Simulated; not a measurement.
# Deforming YAs

```
Y As
1.0
     0.00000    2.89300    2.89300
     2.89300    0.00000    2.89300
     2.89300    2.89300    0.00000
Y As
1 1
Cartesian
  0.0000 0.0000 0.0000
  2.8930 2.8930 2.8930
```

Atom numbers follow the list: Y1, As2.

The cell is COD entry 9008767, as deposited and not checked against the literature; nothing was relaxed.

These are results of an electronic-structure code, DFT, PBE, all-electron PAW with datasets made for the crystal, scalar-relativistic, not measurements.

Settings: a Γ-centred 12×12×12 k mesh, Fermi–Dirac smearing of 0.05 eV, cutoff 300 eV (chosen by the program for this cell), no spin polarisation.

The unchanged cell is at 1.60 GPa, so energy changes include a term −P ΔV where the volume moves.

In a metal, stresses and small energies carry noise from the k mesh.

x, y and z are the Cartesian axes of the cell as listed; fractional coordinates follow a strain, and an engineering shear is twice the off-diagonal strain component.

(1) One change gave: energy change +48 meV/atom; stress change (xx, yy, zz, yz, xz, xy) 8.00, 8.00, 1.62, 0.00, 0.00, 0.00 GPa, compression positive. Which change was it?
A. atom 1 (Y) moved by (0.1200, 0.0000, 0.0000) Å
B. equal xy, yz and zx engineering shear strains of -3 %
C. x and y strained by -3 %, z held

## Answers

(1) C. For equal xy, yz and zx engineering shear strains of -3 %: energy change +8 meV/atom; stress change (xx, yy, zz, yz, xz, xy) 0.01, 0.01, 0.01, 1.10, 1.10, 1.10 GPa, compression positive. For atom 1 (Y) moved by (0.1200, 0.0000, 0.0000) Å: energy change +19 meV/atom; stress change (xx, yy, zz, yz, xz, xy) 1.41, -0.06, -0.06, 0.00, 0.00, 0.00 GPa, compression positive; change of the force on Y1 (-0.628, 0.000, 0.000) eV/Å.

Timing: 4 timed runs behind this (inputs of 2 atoms) took 13 to 56 s of wall time each, on one thread of Arm Neoverse V1 (where recorded). Launch command: `dft run input.yaml --threads 1 --pin off --max-ram 2048MiB --backend cpu --events-out ev --progress --plain --runs-dir out`. Some hosts were shared with other jobs. The program was a development build.
